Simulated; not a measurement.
A run of the program is set up as follows.

The input input.yaml:

```yaml
crystal:
  lattice:
    - [1.3834012978, 0.7987071117, 4.5603668681]
    - [-1.3834012978, 0.7987071117, 4.5603668681]
    - [0.0, -1.5974142234, 4.5603668681]
  atoms:
    - { symbol: Pt, position: [0.5, 0.5, 0.5] }
    - { symbol: Pd, position: [0.0, 0.0, 0.0] }
hamiltonian:
  xc: pbesol
  pseudopotentials: { kind: paw }
kpoints:
  mp_grid: { grid: [11, 11, 11] }
scf:
  occupations: { method: fermi_dirac, width: 0.05 }
output:
  forces: true
  stress: true
  eigenvalues: true
relax:
  f_tol: 0.01
  max_steps: 40
  cell: { stress_tol: 0.05, p_target: 20.0 }
```

Potentials or basis: built-in PAW.

Command:

```console
$ dft run input.yaml --threads 2 --pin off --max-ram 5632MiB --backend cpu --events-out ev --progress --plain --runs-dir out
```

What does it give for the band gap on the k mesh?

None (metal or under the smearing width).

What does it give for the space group after relaxing (to 0.05 Å)?

R-3m (No. 166).

What does it give for the relaxed cell?

a = 4.655 Å, b = 4.655 Å, c = 4.655 Å, α = 33.63°, β = 33.63°, γ = 33.63°.

Estimate the relaxed volume.

13.78 Å³/atom.

Final structure:
```
Pt Pd
1.0
     1.34669    0.77751    4.38720
    -1.34669    0.77751    4.38720
     0.00000   -1.55502    4.38720
Pt Pd
1 1
Direct
  0.50000 0.50000 0.50000
  0.00000 0.00000 0.00000
```

Caveat: the PAW data sets come from PBE, with cores solved anew for the run's functional, which leaves a small shift of forces and pressure. The run has no spin-orbit coupling, so splittings on Pt are missing.

Cost: the PBEsol cell relaxation behind this (2 atoms in its input) took 22 s of wall time on 2 threads of Arm Neoverse V2, with a peak memory of 0.38 GiB. The host was shared, and the program was a development build.
